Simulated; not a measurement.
Geometry optimisation: input, command and trajectory.

```yaml
crystal:
  lattice:
    - [5.276, 0.0, 0.0]
    - [0.0, 5.276, 0.0]
    - [0.0, 0.0, 5.276]
  atoms:
    - { symbol: Ta, position: [0.25, 0.0, 0.5] }
    - { symbol: Ta, position: [0.5, 0.75, 0.0] }
    - { symbol: Ta, position: [0.75, 0.0, 0.5] }
    - { symbol: Ta, position: [0.5, 0.25, 0.0] }
    - { symbol: Ta, position: [0.0, 0.5, 0.75] }
    - { symbol: Ta, position: [0.0, 0.5, 0.25] }
    - { symbol: Sn, position: [0.0, 0.0, 0.0] }
    - { symbol: Sn, position: [0.5, 0.5, 0.5] }
basis:
  ecutwfc: 420
kpoints:
  mp_grid: { grid: [4, 4, 4] }
hamiltonian:
  xc: pbe
scf:
  occupations: { method: gaussian, width: 0.1 }
  lower_state_search: "off"
output:
  forces: true
  stress: true
  eigenvalues: true
relax:
  adjacent_minimum: "off"
  f_tol: 0.04
  max_steps: 70
  cell: { stress_tol: 0.4 }
```

```bash
dft run input.yaml --threads 1 --pin off --max-ram 2560MiB --backend cpu --events-out ev --progress --plain --runs-dir out
```

Method: DFT PBE, scalar-relativistic, plane waves, PAW.

Of 5 frames 5 are shown, positions in Å and forces in eV/Å; the SCF threshold varies from step to step. Steps run on the plane waves of an earlier cell, with a Pulay correction in the pressure. The basis is chosen afresh for the last frame, the zero of the energies, and at times for earlier ones too; energy and pressure step there, also at an unchanged geometry. The mark taken_back stands on steps that the optimiser undid.

```xyz
8
Lattice="5.2760 0.0000 0.0000 0.0000 5.2760 0.0000 0.0000 0.0000 5.2760" Properties=species:S:1:pos:R:3:forces:R:3 pbc="T T T" step=1 free_energy_over_end_meV_per_atom=6.62 pressure_GPa=4.67
Ta    1.3190    0.0000    2.6380    0.0000    0.0000    0.0000
Ta    2.6380    3.9570    0.0000    0.0000    0.0000    0.0000
Ta    3.9570    0.0000    2.6380    0.0000    0.0000    0.0000
Ta    2.6380    1.3190    0.0000    0.0000    0.0000    0.0000
Ta    0.0000    2.6380    3.9570    0.0000    0.0000    0.0000
Ta    0.0000    2.6380    1.3190    0.0000    0.0000    0.0000
Sn    0.0000    0.0000    0.0000    0.0000    0.0000    0.0000
Sn    2.6380    2.6380    2.6380    0.0000    0.0000    0.0000
8
Lattice="5.4659 0.0000 0.0000 0.0000 5.4659 0.0000 0.0000 0.0000 5.4659" Properties=species:S:1:pos:R:3:forces:R:3 pbc="T T T" step=2 free_energy_over_end_meV_per_atom=66.10 pressure_GPa=-12.26 taken_back
Ta    1.3665    0.0000    2.7329    0.0000    0.0000    0.0000
Ta    2.7329    4.0994    0.0000    0.0000    0.0000    0.0000
Ta    4.0994    0.0000    2.7329    0.0000    0.0000    0.0000
Ta    2.7329    1.3665    0.0000    0.0000    0.0000    0.0000
Ta    0.0000    2.7329    4.0994    0.0000    0.0000    0.0000
Ta    0.0000    2.7329    1.3665    0.0000    0.0000    0.0000
Sn    0.0000    0.0000    0.0000    0.0000    0.0000    0.0000
Sn    2.7329    2.7329    2.7329    0.0000    0.0000    0.0000
8
Lattice="5.3257 0.0000 0.0000 0.0000 5.3257 0.0000 0.0000 0.0000 5.3257" Properties=species:S:1:pos:R:3:forces:R:3 pbc="T T T" step=3 free_energy_over_end_meV_per_atom=0.34 pressure_GPa=-0.57
Ta    1.3314    0.0000    2.6629    0.0000    0.0000    0.0000
Ta    2.6629    3.9943    0.0000    0.0000    0.0000    0.0000
Ta    3.9943    0.0000    2.6629    0.0000    0.0000    0.0000
Ta    2.6629    1.3314    0.0000    0.0000    0.0000    0.0000
Ta    0.0000    2.6629    3.9943    0.0000    0.0000    0.0000
Ta    0.0000    2.6629    1.3314    0.0000    0.0000    0.0000
Sn    0.0000    0.0000    0.0000    0.0000    0.0000    0.0000
Sn    2.6629    2.6629    2.6629    0.0000    0.0000    0.0000
8
Lattice="5.3202 0.0000 0.0000 0.0000 5.3202 0.0000 0.0000 0.0000 5.3202" Properties=species:S:1:pos:R:3:forces:R:3 pbc="T T T" step=4 free_energy_over_end_meV_per_atom=0.20 pressure_GPa=-0.02
Ta    1.3301    0.0000    2.6601    0.0000    0.0000    0.0000
Ta    2.6601    3.9902    0.0000    0.0000    0.0000    0.0000
Ta    3.9902    0.0000    2.6601    0.0000    0.0000    0.0000
Ta    2.6601    1.3301    0.0000    0.0000    0.0000    0.0000
Ta    0.0000    2.6601    3.9902    0.0000    0.0000    0.0000
Ta    0.0000    2.6601    1.3301    0.0000    0.0000    0.0000
Sn    0.0000    0.0000    0.0000    0.0000    0.0000    0.0000
Sn    2.6601    2.6601    2.6601    0.0000    0.0000    0.0000
8
Lattice="5.3202 0.0000 0.0000 0.0000 5.3202 0.0000 0.0000 0.0000 5.3202" Properties=species:S:1:pos:R:3:forces:R:3 pbc="T T T" step=5 free_energy_over_end_meV_per_atom=0.00 pressure_GPa=-0.01
Ta    1.3301    0.0000    2.6601    0.0000    0.0000    0.0000
Ta    2.6601    3.9902    0.0000    0.0000    0.0000    0.0000
Ta    3.9902    0.0000    2.6601    0.0000    0.0000    0.0000
Ta    2.6601    1.3301    0.0000    0.0000    0.0000    0.0000
Ta    0.0000    2.6601    3.9902    0.0000    0.0000    0.0000
Ta    0.0000    2.6601    1.3301    0.0000    0.0000    0.0000
Sn    0.0000    0.0000    0.0000    0.0000    0.0000    0.0000
Sn    2.6601    2.6601    2.6601    0.0000    0.0000    0.0000
```

It took 37 s on 1 thread of Arm Neoverse V1, on a shared host, peak memory 0.42 GiB.

The k mesh is coarse. Spin–orbit coupling is left out, which can shift energies with elements as heavy as these.